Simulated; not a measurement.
# SiC (Moissanite 3C): single point with PBE

**The experiment to reproduce.**

“Insight into the structural, elastic and electronic properties of a new orthorhombic 6O-SiC polytype”, 2020, pmc:7200658 quotes, for a bulk crystal of SiC: band gap 2.4 eV (indirect).

The system is SiC (Moissanite 3C).

```
Si C
1.0
     0.00000    2.17900    2.17900
     2.17900    0.00000    2.17900
     2.17900    2.17900    0.00000
Si C
1 1
Direct
  0.00000 0.00000 0.00000
  0.75000 0.75000 0.75000
```

- Program: an electronic-structure code
- Task: single point
- Functional: PBE
- Potentials or basis: built-in PAW
- Cutoff: 420 eV (not typed: the program's choice for these potentials)
- k mesh: 10 × 10 × 10
- Occupations: gaussian, width 0.016 eV
- Spin: no spin polarisation

| Item | Value |
| --- | --- |
| Pressure | 3.3 GPa |
| Band gap on the k mesh | 1.36 eV, indirect (least direct gap 4.55 eV) |

Levels at points of the mesh, in eV from the valence-band top:
```csv
k point,band 1,band 2,band 3,band 4,band 5,band 6,band 7,band 8
"(0.00, 0.00, 0.00)",-15.40,0.00,0.00,0.00,6.21,7.31,7.31,7.31
"(0.00, 0.00, -0.50)",-11.84,-8.53,-1.05,-1.05,5.43,7.23,7.23,10.04
"(0.00, -0.50, -0.50)",-10.38,-7.80,-3.19,-3.19,1.36,4.33,14.02,14.02
```

Wall time 1.6 s on 2 threads of Intel(R) Xeon(R) Processor @ 2.70GHz (shared host), peak memory 0.3 GiB.

Measured gap of SiC: 2.4 eV (indirect; quoted in “Insight into the structural, elastic and electronic properties of a new orthorhombic 6O-SiC polytype”, 2020, pmc:7200658). This calculation gives 1.36 eV (-1.04 eV). The value is that of PBE on a finite k mesh, which can miss the band edges, without temperature or zero-point motion. Semilocal functionals fall short of measured gaps as a rule.
